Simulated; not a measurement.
# Equation of state of CaGaSiH

Space group P3m1 (No. 156). a = 4.091 Å, b = 4.091 Å, c = 4.763 Å, α = 90.00°, β = 90.00°, γ = 120.00°
```json
{"atom": "Ca", "site": "1b", "symmetry": "3m.", "x": "0.3333", "y": "0.6667", "z": "0.0000"}
{"atom": "Ga", "site": "1a", "symmetry": "3m.", "x": "0.0000", "y": "0.0000", "z": "0.5568"}
{"atom": "Si", "site": "1c", "symmetry": "3m.", "x": "0.6667", "y": "0.3333", "z": "0.4337"}
{"atom": "H", "site": "1a", "symmetry": "3m.", "x": "0.0000", "y": "0.0000", "z": "0.9250"}
```

The runs use the primitive cell with vectors (4.091, 0.000, 0.000), (-2.046, 3.543, 0.000), (0.000, 0.000, 4.763) Å, to which the k mesh refers.

The structure is trigonal, space group P3m1 (No. 156). The conventional cell has a = 4.091 Å, b = 4.091 Å, c = 4.763 Å, α = 90.00°, β = 90.00°, γ = 120.00°. Around Ca (site symmetry 3m) lie 3 H at 2.39 Å. Around Ga (site symmetry 3m) lie 1 H at 1.75 Å. Around Si (site symmetry 3m) lie 3 Ga at 2.43 Å. H (site symmetry 3m) has 1 Ga at 1.75 Å as nearest neighbours.

The cell is COD entry 4124017, as deposited and not checked against the literature; nothing was relaxed.

Methods: DFT, PBEsol, all-electron LAPW, scalar-relativistic; DFT, PBEsol, PAW with the program's default frozen-core files, scalar-relativistic.

For LAPW: a Γ-centred 8×8×6 k mesh, Fermi–Dirac smearing of 0.02 eV, basis error target 1 meV/atom, no spin polarisation. PAW takes a cutoff of 420 eV at this cell (files made with PBE, cores remade for this functional). The runs share mesh, smearing and spin set-up. Plane-wave (PAW) pressures include the program's estimate of the Pulay term.

The cell above is scaled evenly, with fractional coordinates and shape held.

```tsv
V/V(cell)	V (Å³/atom)	P, LAPW (GPa)	P, PAW (GPa)	gap on the k mesh, LAPW (eV)
0.9400	16.223	1.75	1.77	0.08
0.9600	16.569	0.25	0.27	0.11
0.9800	16.914	-1.10	-1.08	0.13
0.9900	17.086	-1.72	-1.71	0.14
1.0000	17.259	-2.31	-2.30	0.16
1.0100	17.432	-2.87	-2.86	0.17
1.0200	17.604	-3.40	-3.39	0.18
1.0400	17.949	-4.38	-4.37	0.19
1.0600	18.294	-5.26	-5.25	0.21
```

Question: What do Birch–Murnaghan fits to the pressures give?

Answer: LAPW: V0 = 16.63 Å³/atom, B0 = 67 GPa, B0′ = 4.2; PAW: V0 = 16.63 Å³/atom, B0 = 67 GPa, B0′ = 4.2.

PAW's V0 lies 0.03 % from the all-electron value and its B0 0.0 %. With shape and internal coordinates held, B0 is an upper bound to the relaxed modulus.

Run times: 18 timed runs behind this (inputs of 4 atoms) took 5.2 s to 1.7 min of wall time each (median 46 s), on one thread of Arm Neoverse V2 or Intel Xeon Platinum 8488C (Sapphire Rapids). Launch command: `dft run input.yaml --threads 1 --pin off --max-ram 4096MiB --backend cpu --events-out ev --progress --plain --runs-dir out`. The hosts were shared, so the times are rough. The program was a development build.
